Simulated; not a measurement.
MnRh: the effect of functional

The system is MnRh.

```
CELL_PARAMETERS angstrom
3.04400 0.00000 0.00000
0.00000 3.04400 0.00000
0.00000 0.00000 3.04400
ATOMIC_POSITIONS crystal
Rh 0.50000 0.50000 0.50000
Mn 0.00000 0.00000 0.00000
```

Alike in all runs:

```yaml
Program: an electronic-structure code
Task: projected density of states
Potentials_or_basis: built-in PAW
k_mesh: 5 × 5 × 5
Occupations: fermi-dirac, width 0.05 eV
Spin: collinear spin, ferromagnetic start
Starting_moments: "[0.6, 4.0] μB"
```

| functional | cutoff | pressure (GPa) |
| --- | --- | --- |
| LDA | 420 eV (not typed: the program's choice for these potentials) | -17.1 |
| PBEsol | 420 eV (not typed: the program's choice for these potentials) | -10.8 |
| r2SCAN | 500 eV (not typed: the program's choice for these potentials) | ? |
| HSE06 | 420 eV (not typed: the program's choice for these potentials) | -0.6 |
| PBE0 | 420 eV (not typed: the program's choice for these potentials) | -0.7 |
| r2SCAN0 | 500 eV (not typed: the program's choice for these potentials) | -1.4 |

**Question.** What does the run with functional r2SCAN give?

**Answer.** Pressure -4.7 GPa.

Caveats: all runs use coarse meshes; the PAW data sets come from PBE, with cores solved anew for the run's functional, which leaves a small shift of forces and pressure; the magnetic or orbital state may not be the lowest (some runs); the thresholds are loose for stress (some runs).

Time and hardware: 6 timed runs behind this (inputs of 2 atoms) needed 2 to 30 s of wall time each (median 15 s), on 2 threads of Arm Neoverse V2. Launch command: `dft run input.yaml --threads 2 --pin off --max-ram 5632MiB --backend cpu --events-out ev --progress --plain --runs-dir out`. The hosts were shared with other jobs. The program was a development build.
